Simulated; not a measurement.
MgSe: the effect of functional

Crystal: MgSe.

```xyz
4
Lattice="4.1644 0.0000 0.0000 -2.0822 3.6065 0.0000 0.0000 0.0000 6.7246" Properties=species:S:1:pos:R:3 pbc="T T T"
Se    0.0000    2.4043    2.5331
Se    2.0822    1.2022    5.8954
Mg    0.0000    2.4043    6.7132
Mg    2.0822    1.2022    3.3509
```

The cell comes from a database or a generator and needn't be the stable form of this composition.

The cell isn't the ideal one: volume scaled by 0.96.

Alike in all runs:

```yaml
Program: an electronic-structure code
Task: single point
Potentials_or_basis: built-in PAW
k_mesh: 7 × 7 × 4
Occupations: fermi-dirac, width 0.05 eV
Spin: no spin polarisation
```

```csv
functional,cutoff,gap on the mesh (eV),pressure (GPa),largest force (eV/Å)
LDA,420 eV (not typed: the program's choice for these potentials),2.57,0.1,0.01
PBEsol,420 eV (not typed: the program's choice for these potentials),?,?,?
r2SCAN,500 eV (not typed: the program's choice for these potentials),3.55,2.2,0.01
```

Question: What does the run with functional PBEsol give?

Answer: gap on the mesh 2.69 eV; pressure 1.8 GPa; largest force 0.02 eV/Å.

Caveats: odd divisions of the mesh miss points on the zone boundary, where band edges often lie, so the gap on the mesh can be too wide; the PAW data sets come from PBE, with cores solved anew for the run's functional, which leaves a small shift of forces and pressure.

Runs at the PBE level aren't shown here.

Wall time of the runs with 4 atoms in the input: PBEsol single point, 3.5 s; LDA single point, 4.3 s; r2SCAN single point, 14 s. They ran on one thread of Intel Xeon at 2.3 GHz. Launch command: `dft run input.yaml --threads 1 --pin off --max-ram 3584MiB --backend cpu --events-out ev --progress --plain --runs-dir out`. The times give a sense of scale, and aren't a controlled comparison. The hosts were shared, and the program was a development build.
